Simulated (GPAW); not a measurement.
Runs of GPAW 26.7.0 on SiC (Moissanite 3C). The structure is cubic, space group F-43m (No. 216). The conventional cell has a = 4.358 Å, b = 4.358 Å, c = 4.358 Å, α = 90.00°, β = 90.00°, γ = 90.00°. Si (site symmetry -43m) has 4 C at 1.89 Å as nearest neighbours. C (site symmetry -43m) has 4 Si at 1.89 Å as nearest neighbours. 

| task | level | potentials or basis | older calculator (legacy_gpaw) | band path | band points | eigensolver | k mesh for the Wannier functions | gap on the mesh (eV) | pressure (GPa) | V0 of scaled cells (Å³/atom) | B0 (GPa) |
| --- | --- | --- | --- | --- | --- | --- | --- | --- | --- | --- | --- |
| band structure | optB88-vdW | GPAW PAW data sets (gpaw-data 1.2.1), pw | yes | GXWKGLUWLK,UX | 60 | - | - | (d) | - | - | - |
| band structure | AM05 | PAW data sets generated in the run's folder for this functional, pw | - | GXWKGLUWLK,UX | 80 | - | - | (c) | 0.6 | - | - |
| equation of state | BLYP+D3(BJ) | PAW data sets generated in the run's folder for this functional, pw | - | - | - | davidson | - | - | - | 10.30 | 218 |
| equation of state | BLYP+D4 | PAW data sets generated in the run's folder for this functional, pw | - | - | - | davidson | - | - | - | 10.36 | (a) |
| Wannier functions | vdW-DF | GPAW PAW data sets (gpaw-data 1.2.1), pw | - | - | - | - | 5 × 5 × 5 | (b) | - | - | - |
| equation of state | vdW-DF-cx | GPAW PAW data sets (gpaw-data 1.2.1), pw | - | - | - | - | - | - | - | 10.53 | 215 |
| band structure | TASK | GPAW PAW data sets (gpaw-data 1.2.1), pw | - | GXWKGLUWLK,UX | 60 | - | - | 2.00 | 8.3 | - | - |

Alike in all rows: no spin polarisation; cell as given; k mesh 10 × 10 × 10; cutoff (eV) 800; smearing fermi-dirac 0.05 eV.

Problem. Estimate the missing entries.

Solution. (a) 213; (b) 1.64; (c) 1.24; (d) 1.54.

Caveats: the PAW data sets were made with another functional, which shifts forces and pressure a little (some runs).

A k mesh can miss the band edges.

Runs at the PBE level aren't shown here.

Run times: 7 timed runs behind this (inputs of 2 atoms) took 21 s to 2.4 min of wall time each (median 60 s), on one thread of various AMD EPYC, Arm Neoverse and Intel Xeon processors. For example: optB88-vdW band structure, 21 s; AM05 band structure, 26 s; BLYP+D3(BJ) equation of state, 50 s; vdW-DF-cx equation of state, 60 s; BLYP+D4 equation of state, 61 s; TASK band structure, 66 s. This isn't a like-for-like benchmark. The hosts were shared with other jobs, which can slow a run.
